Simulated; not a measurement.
## K2Ca2C3O9: field gradients at two levels of theory

Cell: a Materials Project structure (computed, not necessarily an observed phase), taken as it stands.

Space group R3:H (No. 146); a = 13.0108, c = 8.6157 Å, γ = 120.00°.

| site | Wyckoff | site symmetry | x | y | z |
| --- | --- | --- | --- | --- | --- |
| K1 | 3a | 3. | 0.0000 | 0.0000 | 0.1288 |
| K2 | 9b | 1 | 0.8955 | 0.6463 | 0.5487 |
| Ca5 | 9b | 1 | 0.7275 | 0.7906 | 0.7659 |
| Ca8 | 3a | 3. | 0.0000 | 0.0000 | 0.5530 |
| C9 | 9b | 1 | 0.8085 | 0.8058 | 0.3884 |
| C10 | 9b | 1 | 0.2803 | 0.4738 | 0.5406 |
| O15 | 9b | 1 | 0.1618 | 0.0961 | 0.7354 |
| O16 | 9b | 1 | 0.5438 | 0.7452 | 0.6441 |
| O17 | 9b | 1 | 0.5378 | 0.9085 | 0.5730 |
| O18 | 9b | 1 | 0.9178 | 0.8376 | 0.3631 |
| O19 | 9b | 1 | 0.7808 | 0.8528 | 0.5015 |
| O20 | 9b | 1 | 0.7249 | 0.7284 | 0.2995 |

One atom of each set is listed; the run and its k-mesh use a cell of 32 atoms with edges of 8.04, 8.04, 8.04 Å.

First run. Computed with an electronic-structure code: DFT, PBE, plane waves and PAW, scalar-relativistic, 420 eV cutoff, Γ-centred 4×4×4 k-points, Fermi–Dirac smearing 0.02 eV.

```tsv
site	V_zz (10²¹ V/m²)	η
K1	-0.49	0.00
K2	-1.77	0.67
Ca5	1.79	0.75
Ca8	0.068	0.00
C9	2.49	0.16
C10	2.62	0.06
O15	11.55	0.91
O16	11.52	0.91
O17	-11.44	0.98
O18	-11.72	0.92
O19	11.77	0.94
O20	11.70	0.89
```

Second run. The same atoms and settings, except that the functional is r2SCAN and the cutoff is 500 eV.

(1) What does the second run give?

Answers

(1) 

```json
{"site": "K1", "V_zz": "-0.52", "η": "0.00", "change of V_zz": "-0.03"}
{"site": "K2", "V_zz": "-1.87", "η": "0.65", "change of V_zz": "-0.10"}
{"site": "Ca5", "V_zz": "1.86", "η": "0.78", "change of V_zz": "+0.07"}
{"site": "Ca8", "V_zz": "0.006", "η": "0.00", "change of V_zz": "-0.06"}
{"site": "C9", "V_zz": "2.96", "η": "0.14", "change of V_zz": "+0.47"}
{"site": "C10", "V_zz": "3.10", "η": "0.06", "change of V_zz": "+0.48"}
{"site": "O15", "V_zz": "12.00", "η": "0.91", "change of V_zz": "+0.45"}
{"site": "O16", "V_zz": "12.03", "η": "0.89", "change of V_zz": "+0.51"}
{"site": "O17", "V_zz": "-11.90", "η": "0.99", "change of V_zz": "-0.46"}
{"site": "O18", "V_zz": "-12.15", "η": "0.93", "change of V_zz": "-0.43"}
{"site": "O19", "V_zz": "12.28", "η": "0.93", "change of V_zz": "+0.51"}
{"site": "O20", "V_zz": "12.16", "η": "0.90", "change of V_zz": "+0.46"}
```

The largest change of V_zz is on O16, from 11.52 to 12.03. In per cent, |V_zz| changes by +6 on K, +4 on Ca, +18 to +19 on C, +4 on O (all sites that start above 0.5).

For the second run: The largest force is 0.4 eV/Å, so the atoms aren't at the calculated equilibrium and relaxing them would move these values.

Of two timed runs behind this (inputs of 32 atoms), the shorter took 2.8 min of wall time and the longer 5.2 min, on one thread of Arm Neoverse V1. Launch command: `dft run input.yaml --threads 1 --pin off --max-ram 2560MiB --backend cpu --events-out ev --progress --plain --runs-dir out`. The hosts were shared, and the program was a development build.
